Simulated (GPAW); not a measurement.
# PrTe (Fm-3m) in GPAW: settings compared

The runs below take PrTe through band structure, equation of state, with PBE, C09-vdW.

Everything below comes from runs of GPAW 26.7.0. Logs are shortened: lines on timing, memory, paths and dates and some standing lists are left out, and cuts for length are marked. The log counts tension as positive stress, the text compression.

### Step 1. Starting point

The structure is cubic, space group Fm-3m (No. 225). The conventional cell has a = 6.317 Å, b = 6.317 Å, c = 6.317 Å, α = 90.00°, β = 90.00°, γ = 90.00°. Pr (site symmetry m-3m) is surrounded by 6 Te at 3.16 Å. Te (site symmetry m-3m) has 6 Pr at 3.16 Å as nearest neighbours.

### Step 2. Band structure, PBE, collinear spin, ferromagnetic start, spin-orbit coupling

File run.py:

```python
import numpy as np
from ase.dft.bandgap import bandgap
from ase.io import read, write
from ase.units import GPa
from gpaw import GPAW, PW
from gpaw.spinorbit import soc_eigenstates

atoms = read('PrTe.xyz')
atoms.set_initial_magnetic_moments([2.0, 0.0])

calc = GPAW(mode=PW(800),
            xc='PBE',
            kpts={'size': (6, 6, 6), 'gamma': True},
            occupations={'name': 'fermi-dirac', 'width': 0.05},
            nbands=22,
            convergence={'density': 1e-05, 'energy': 1e-05},
            maxiter=150,
            txt='gpaw.txt')
atoms.calc = calc
energy = atoms.get_potential_energy()
forces = atoms.get_forces()
stress = atoms.get_stress()
calc.write('gs.gpw')
write('result.traj', atoms)
print(f'Energy: {energy:.6f} eV')
print('Forces (eV/A):')
print(forces.round(4))
print('Stress (GPa):', (stress / GPa).round(3))
print('Moments:', calc.get_magnetic_moments().round(3))
print('Fermi level:', round(calc.get_fermi_level(), 4), 'eV')
print(f'Gap: {bandgap(calc)[0]:.4f} eV, direct: {bandgap(calc, direct=True)[0]:.4f} eV')

path = atoms.cell.bandpath('GXWKGLUWLK,UX', npoints=80, eps=1e-4)
bs_calc = calc.fixed_density(kpts=path, symmetry='off', nbands=36,
                             convergence={'bands': 'CBM+6.0', 'eigenstates': 1e-6}, txt='bands.txt')
bs = bs_calc.band_structure()
bs.write('bs.json')
print(f'Gap on the path: {bandgap(bs_calc)[0]:.4f} eV')

soc = soc_eigenstates(bs_calc, theta=0, phi=0)
np.savetxt('soc_bands.dat', soc.eigenvalues(), fmt='%.4f')
mesh = soc_eigenstates('gs.gpw', theta=0, phi=0)
np.savetxt('soc_mesh.dat', mesh.eigenvalues(), fmt='%.4f')
print('Fermi level with spin-orbit coupling:', round(mesh.fermi_level, 4), 'eV')
```

File PrTe.xyz:

```xyz
2
Lattice="0.0000000000 3.1586000000 3.1586000000 3.1586000000 0.0000000000 3.1586000000 3.1586000000 3.1586000000 0.0000000000" Properties=species:S:1:pos:R:3 pbc="T T T"
Pr     0.0000000000      0.0000000000      0.0000000000
Te     3.1586000000      3.1586000000      3.1586000000
```

Potentials or basis: GPAW PAW data sets (gpaw-data 1.2.1), pw.

Started as:

```console
$ OMP_NUM_THREADS=1 python run.py
```

gpaw.txt:

```text
__  _  _
 | _ |_)|_||  |
 |__||  | ||/\| - 26.7.0

Input parameters:
  mode=PW(ecut=800.0),
  convergence={'density': 1e-05, 'energy': 1e-05},
  kpts=MonkhorstPack(size=(6, 6, 6), gamma=True),
  maxiter=150,
  nbands=22,
  occupations=Occupations(name='fermi-dirac', width=0.05),
  xc=XC(name='PBE')

Diagonalizing LCAO Hamiltonian
Converting LCAO to pw mode

                 Te

       Pr

Atoms  # Å, Bohr magnetons
|   | symbol |        x |        y |        z |    initial magnetic moments |
|---|--------|----------|----------|----------|-----------------------------|
| 0 |     Pr | 0.000000 | 0.000000 | 0.000000 | ( 0.0000,  0.0000,  2.0000) |
| 1 |     Te | 3.158600 | 3.158600 | 3.158600 | ( 0.0000,  0.0000,  0.0000) |

Unit cell  # Å
| periodic |        x |        y |        z |  lengths |    angles |
|----------|----------|----------|----------|----------|-----------|
|      yes | 0.000000 | 3.158600 | 3.158600 | 4.466935 | 60.000000 |
|      yes | 3.158600 | 0.000000 | 3.158600 | 4.466935 | 60.000000 |
|      yes | 3.158600 | 3.158600 | 0.000000 | 4.466935 | 60.000000 |

Number of symmetries: 48
Symmetry operations  # r_c * U_cc + t_c -> r_c
|    | kind |            matrix            |
|----|------|------------------------------|
|  0 |  σ   |  1, 0, 0,  1, 0,-1,  1,-1, 0 |
|  1 |  C2  |  1, 0, 0,  1,-1, 0,  1, 0,-1 |
|  2 |  E   |  1, 0, 0,  0, 1, 0,  0, 0, 1 |
|  3 |  σ   |  1, 0, 0,  0, 0, 1,  0, 1, 0 |
|  4 |  C4  |  1, 0,-1,  1, 0, 0,  1,-1, 0 |
|  5 |  S6  |  1, 0,-1,  1,-1, 0,  1, 0, 0 |
|  6 |  σ   |  1, 0,-1,  0, 1,-1,  0, 0,-1 |
|  7 |  C3  |  1, 0,-1,  0, 0,-1,  0, 1,-1 |
|  8 |  S6  |  1,-1, 0,  1, 0, 0,  1, 0,-1 |
|  9 |  C4  |  1,-1, 0,  1, 0,-1,  1, 0, 0 |
| 10 |  C3  |  1,-1, 0,  0,-1, 1,  0,-1, 0 |
| 11 |  σ   |  1,-1, 0,  0,-1, 0,  0,-1, 1 |
| 12 |  σ   |  0, 1, 0,  1, 0, 0,  0, 0, 1 |
| 13 |  C4  |  0, 1, 0,  0, 1,-1, -1, 1, 0 |
| 14 |  C3  |  0, 1, 0,  0, 0, 1,  1, 0, 0 |
| 15 |  S6  |  0, 1, 0, -1, 1, 0,  0, 1,-1 |
| 16 |  C2  |  0, 1,-1,  1, 0,-1,  0, 0,-1 |
| 17 |  σ   |  0, 1,-1,  0, 1, 0, -1, 1, 0 |
| 18 |  S4  |  0, 1,-1,  0, 0,-1,  1, 0,-1 |
| 19 |  C4  |  0, 1,-1, -1, 1, 0,  0, 1, 0 |
| 20 |  C3  |  0, 0, 1,  1, 0, 0,  0, 1, 0 |
| 21 |  σ   |  0, 0, 1,  0, 1, 0,  1, 0, 0 |
| 22 |  S6  |  0, 0, 1,  0,-1, 1, -1, 0, 1 |
| 23 |  C4  |  0, 0, 1, -1, 0, 1,  0,-1, 1 |
| 24 |  S4  |  0, 0,-1,  1, 0,-1,  0, 1,-1 |
| 25 |  C3  |  0, 0,-1,  0, 1,-1,  1, 0,-1 |
| 26 |  C2  |  0, 0,-1,  0,-1, 0, -1, 0, 0 |
| 27 |  S6  |  0, 0,-1, -1, 0, 0,  0,-1, 0 |
| 28 |  S4  |  0,-1, 1,  1,-1, 0,  0,-1, 0 |
| 29 |  C4  |  0,-1, 1,  0, 0, 1, -1, 0, 1 |
| 30 |  C2  |  0,-1, 1,  0,-1, 0,  1,-1, 0 |
| 31 |  σ   |  0,-1, 1, -1, 0, 1,  0, 0, 1 |
| 32 |  C3  |  0,-1, 0,  1,-1, 0,  0,-1, 1 |
| 33 |  S6  |  0,-1, 0,  0, 0,-1, -1, 0, 0 |
| 34 |  S4  |  0,-1, 0,  0,-1, 1,  1,-1, 0 |
| 35 |  C2  |  0,-1, 0, -1, 0, 0,  0, 0,-1 |
| 36 |  C2  | -1, 1, 0,  0, 1, 0,  0, 1,-1 |
| 37 |  S6  | -1, 1, 0,  0, 1,-1,  0, 1, 0 |
| 38 |  S4  | -1, 1, 0, -1, 0, 1, -1, 0, 0 |
| 39 |  C3  | -1, 1, 0, -1, 0, 0, -1, 0, 1 |
| 40 |  S6  | -1, 0, 1,  0, 0, 1,  0,-1, 1 |
| 41 |  C2  | -1, 0, 1,  0,-1, 1,  0, 0, 1 |
| 42 |  C3  | -1, 0, 1, -1, 1, 0, -1, 0, 0 |
| 43 |  S4  | -1, 0, 1, -1, 0, 0, -1, 1, 0 |
| 44 |  C2  | -1, 0, 0,  0, 0,-1,  0,-1, 0 |
| 45 |  i   | -1, 0, 0,  0,-1, 0,  0, 0,-1 |
| 46 |  σ   | -1, 0, 0, -1, 1, 0, -1, 0, 1 |
| 47 |  C2  | -1, 0, 0, -1, 0, 1, -1, 1, 0 |

BZ-sampling:
  Number of BZ points: 216
  Number of IBZ points: 16

  Monkhorst-Pack size: [6, 6, 6]
  Monkhorst-Pack shift: [0.08333333333333333, 0.08333333333333333, 0.08333333333333333]

K-points  # in reciprocal-cell coordinates
|     |                                coordinates |     weight |
|-----|--------------------------------------------|------------|
|   0 | (  0.00000000,   0.00000000,   0.00000000) | 0.00462963 |
|   1 | (  0.16666667,   0.16666667,   0.00000000) | 0.02777778 |
|   2 | (  0.16666667,   0.16666667,   0.16666667) | 0.03703704 |
|   3 | (  0.33333333,   0.16666667,   0.16666667) | 0.05555556 |
|   4 | (  0.33333333,   0.33333333,  -0.33333333) | 0.05555556 |
|   5 | (  0.33333333,   0.33333333,   0.00000000) | 0.02777778 |
|   6 | (  0.33333333,   0.33333333,   0.16666667) | 0.11111111 |
|   7 | (  0.33333333,   0.33333333,   0.33333333) | 0.03703704 |
|   8 | (  0.50000000,   0.33333333,  -0.33333333) | 0.11111111 |
|   9 | (  0.50000000,   0.33333333,  -0.16666667) | 0.05555556 |
| ... |                                            |            |
|  15 | (  0.50000000,   0.50000000,   0.50000000) | 0.01851852 |

Plane wave coefficients: 3287
Cutoff: 800.0 eV

Spin-components: 2 (collinear spins)
Bands:           22
Projectors:      13
Spin-degeneracy: 1
Datatype:        complex128

Parallelization:
  kpt:    1
  domain: 1
  band:   1

Density:
  Valence electrons: 19.0
  Components: 2
  Grid points: [30 30 30]
  Charge: 0.0  # |e|

Potential:
  Grid points: [30 30 30]

species:
  Pr:
    name:    Praseodymium
    Z:       59.0
    valence: 13
    core:    46
    charge:  0.0  # [|e|]
    compensation charges:
      type: gauss
      rc: 0.35  # [Å]
      lmax: 2
    cutoffs:
      filter: 1.17  # [Å]
      core: 2.12  # [Å]
    projectors
    | kind |    occ | energy [eV] | rcut [Å] |
    |------|--------|-------------|----------|
    |   5s |  2.000 |     -39.028 |    1.164 |
    |   6s |  2.000 |      -3.462 |    1.164 |
    |   5p |  6.000 |     -21.474 |    1.164 |
    |   6p |  0.000 |      -1.245 |    1.164 |
    |   5d |  0.000 |      -2.024 |    1.164 |
    |   4f |  3.000 |      -1.247 |    1.164 |
    |    d |        |      25.188 |    1.164 |
    |    f |        |      25.964 |    1.164 |

    Using partial waves for Pr as LCAO basis

  Te:
    name:    Tellurium
    Z:       52.0
    valence: 6
    core:    46
    charge:  0.0  # [|e|]
    compensation charges:
      type: gauss
      rc: 0.36  # [Å]
      lmax: 2
    cutoffs:
      filter: 2.09  # [Å]
      core: 3.17  # [Å]
    projectors
    | kind |    occ | energy [eV] | rcut [Å] |
    |------|--------|-------------|----------|
    |   5s |  2.000 |     -15.089 |    1.180 |
    |   5p |  4.000 |      -5.955 |    1.196 |
    |    s |        |      12.123 |    1.180 |
    |    p |        |      21.256 |    1.196 |
    |    d |        |       0.000 |    1.238 |

    Using partial waves for Te as LCAO basis

Reference energy: -436150.230623  # eV

eigensolver:
  PPCG
  Converge bands: occupied
  niter=2

density mixing:
  MSR1-Mixer
  Pratt-step length: 0.05
  Maximum mixing coefficient: 0.75
  Old densities: 10
  SVD Regularization: 0.005
  Good broyden scale: 1.0
  Trust region scale: 1.0
  Backstep threshold: 4.0
  History deletion threshold: 6.0
  Fourier metric: weight=20.0, sigma=0.015

occupation numbers:
  Fermi-Dirac:
    width: 0.0500  # eV

poisson solver:
  ecut: 6400.0  # eV

xc functional:
  name: PBE with 2 nearest neighbor stencil

convergence criteria:
- Maximum integral of absolute [dens]ity change: 1e-05 electrons / valence electron
- Maximum [total energy] change in last 3 cyles: 1e-05 eV / valence electron
- Maximum integral of absolute [eigenst]ate change: 4e-08 eV^2 / valence electron
maximum number of iterations: 150

SCF iterations
|iter     | |      energy | eigst |  dens |  magmom |
|---------|-|-------------|-------|-------|---------|
|iter:   1| |  -18.929835 | +0.24 |       |  +2.0026|
|iter:   2| |  -14.562378 | -1.34 | -0.47 |  +1.9155|
|iter:   3| |  -37.684994 | +0.71 | -0.54 |  +1.2327|
|iter:   4| |  -11.325844 | -0.14 | -0.04 |  +1.5623|
|iter:   5| |  -11.318488 | -1.25 | -0.89 |  +1.7353|
|iter:   6| |  -11.279854 | -2.92 | -1.20 |  +1.8524|
|iter:   7| |  -11.274276 | -2.00 | -1.27 |  +2.2073|
|iter:   8| |  -11.267670 | -2.80 | -1.31 |  +2.5508|
|iter:   9| |  -11.265450 | -3.45 | -1.96 |  +2.5709|
|iter:  10| |  -11.265588 | -3.99 | -2.26 |  +2.5877|
|iter:  11| |  -11.265398 | -5.52 | -2.82 |  +2.5951|
|iter:  12| |  -11.265479 | -6.26 | -3.19 |  +2.6020|
|iter:  13| |  -11.265446c| -6.21 | -3.56 |  +2.6059|
|iter:  14| |  -11.265453c| -7.65c| -4.11 |  +2.6058|
|iter:  15| |  -11.265452c| -8.04c| -4.52 |  +2.6062|
|iter:  16| |  -11.265453c| -8.84c| -5.23c|  +2.6061|

Converged in 16 steps
Energy contributions relative to reference atoms: (reference = -436150.230623)

Energy contributions:
  Kinetic:         -24.294667
  Coulomb:          17.464873
  Zero:              1.854391
  External:          0.000000
  Xc:               -6.217680
  Entropy:          -0.144737
  Spinorbit:         0.000000
  ----------------------------
  Free energy:     -11.337821
  Extrapolated:    -11.265453

dipole moment: (-39.322057, -39.322057, -39.322057)  # |e|*Ang

Total magnetic moment: (0.000000, 0.000000, 2.606134)

Local magnetic moments
|        x |        y |         z |
|----------|----------|-----------|
| 0.000000 | 0.000000 |  2.217757 |  # Pr   0
| 0.000000 | 0.000000 | -0.034377 |  # Te   1

Fermi level: 9.237
Eigenvalues  # (at kpt = [0.000, 0.000, 0.000])
| band index |      eig [eV] | occ [0-1] |      eig [eV] | occ [0-1] |
|------------|---------------|-----------|---------------|-----------|
|          0 |       -27.174 |     1.000 |       -26.035 |     1.000 |
|          1 |        -9.153 |     1.000 |        -8.258 |     1.000 |
|          2 |        -9.153 |     1.000 |        -8.258 |     1.000 |
|          3 |        -9.153 |     1.000 |        -8.258 |     1.000 |
|          4 |        -3.073 |     1.000 |        -3.036 |     1.000 |
|          5 |         7.050 |     1.000 |         7.219 |     1.000 |
[... 8 lines left out ...]
|         14 |         9.391 |     0.044 |        10.913 |     0.000 |
|         15 |         9.910 |     0.000 |        10.913 |     0.000 |
|        ... |               |           |               |           |
|         21 |        14.990 |     0.000 |        15.570 |     0.000 |

No gap
No difference between direct/indirect transitions

Forces  # eV/Ang
|        x |        y |       z |
|----------|----------|---------|
| -0.00000 | -0.00000 | 0.00000 |  # Pr   0
|  0.00000 |  0.00000 | 0.00000 |  # Te   1

Stress tensor  # eV/Ang^3
|         x |         y |         z |
|-----------|-----------|-----------|
| -0.012834 |  0.000000 |  0.000000 |
|  0.000000 | -0.012834 |  0.000000 |
|  0.000000 |  0.000000 | -0.012834 |

# Writing to gs.gpw (mode='')
```

Run time: 4.7 min. Hardware: 1 thread of Arm Neoverse V1, shared host; peak memory 0.74 GiB.

Results:

```yaml
Free_energy: -11.3378 eV
Pressure: 2.1 GPa
Band_gap_along_the_path: none (metal or under the smearing width)
Net_moment: 2.61 μB per cell
Site_moments: Pr +2.22; Te -0.03 μB
```

Levels at the corners of the path, in eV from the Fermi level:
| point | band 16 | band 17 | band 18 | band 19 | band 20 | band 21 | band 22 | band 23 |
| --- | --- | --- | --- | --- | --- | --- | --- | --- |
| Γ | -1.66 | -0.11 | 0.13 | 0.15 | 0.18 | 0.19 | 0.22 | 0.22 |
| X | -2.19 | -1.50 | -1.07 | -0.11 | 0.02 | 0.02 | 0.17 | 0.22 |
| W | -3.24 | -0.21 | -0.17 | 0.00 | 0.02 | 0.13 | 0.19 | 0.23 |
| K | -2.97 | -0.49 | -0.05 | -0.01 | 0.02 | 0.09 | 0.15 | 0.23 |
| Γ | -1.66 | -0.11 | 0.13 | 0.15 | 0.18 | 0.19 | 0.22 | 0.22 |
| L | -3.39 | -0.18 | -0.08 | -0.05 | 0.07 | 0.11 | 0.22 | 0.24 |
| U | -2.98 | -0.48 | -0.12 | -0.01 | 0.02 | 0.10 | 0.20 | 0.21 |
| W | -3.24 | -0.21 | -0.17 | 0.00 | 0.02 | 0.13 | 0.19 | 0.23 |
| L | -3.39 | -0.18 | -0.08 | -0.05 | 0.07 | 0.11 | 0.22 | 0.24 |
| K | -2.97 | -0.49 | -0.05 | -0.01 | 0.02 | 0.09 | 0.15 | 0.23 |
| U | -2.98 | -0.48 | -0.12 | -0.01 | 0.02 | 0.10 | 0.20 | 0.21 |
| X | -2.19 | -1.50 | -1.07 | -0.11 | 0.02 | 0.02 | 0.17 | 0.22 |

Caveat: one-centre terms of the f shell are cut off; the magnetic or orbital state may not be the lowest; spin-orbit coupling was added after a scalar SCF, so levels and gaps hold it while energy, forces, pressure and moments don't; this program's spin-orbit splittings come out too wide for heavy elements; without U or exact exchange the f levels are misplaced, which can close gaps and shift moments and volumes.

[end of part 1 of 2]
